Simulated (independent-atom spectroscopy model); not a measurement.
Zr₂HBr₂: photoelectron survey

Material: Zr₂HBr₂, density 5.362 g/cm³ (from a DFT-relaxed cell). Simulated without chemical shifts from Dirac-Slater cross sections, dipole angular factors and TPP-2M paths; analyser transmission is flat. The TPP-2M gap parameter is set to 0, which shortens the paths if the solid is an insulator. Listed are full shells bound by more than 14 eV, with kinetic energy above 150 eV and area above 1 % of the strongest (a doublet is listed only if both partners pass the cuts on binding and kinetic energy, and then whole if its stronger partner passes 1 %); Auger lines and the 2s levels of N, O and F are left out, and shallow levels are bands in real solids.

Conditions: photon energy 1253.6 eV, 54.7° between source and analyser.

| binding energy (eV) | assignment | relative intensity |
| --- | --- | --- |
| 27.0 | Br 4s | 4.1 |
| 27.1 | Zr 4p3/2 | 15.5 |
| 28.5 | Zr 4p1/2 | 8.0 |
| 50.6 | Zr 4s | 7.8 |
| 69.0 | Br 3d5/2 | 45.4 |
| 70.0 | Br 3d3/2 | 31.1 |
| 178.8 | Zr 3d5/2 | 100.0 |
| 181.1 | Zr 3d3/2 | 68.6 |
| 182.0 | Br 3p3/2 | 68.9 |
| 189.0 | Br 3p1/2 | 35.3 |
| 257.0 | Br 3s | 28.6 |
| 329.8 | Zr 3p3/2 | 92.9 |
| 343.5 | Zr 3p1/2 | 46.6 |
| 430.3 | Zr 3s | 33.6 |

Task: How do the shares of the listed intensity compare with the atomic fractions?

Result: Zr: 63.6 % of the intensity, 40.0 % of the atoms; Br: 36.4 % of the intensity, 40.0 % of the atoms. Subshell cross sections and mean free paths differ from peak to peak. No peak is listed for H (not excited, outside the range or under the cut).
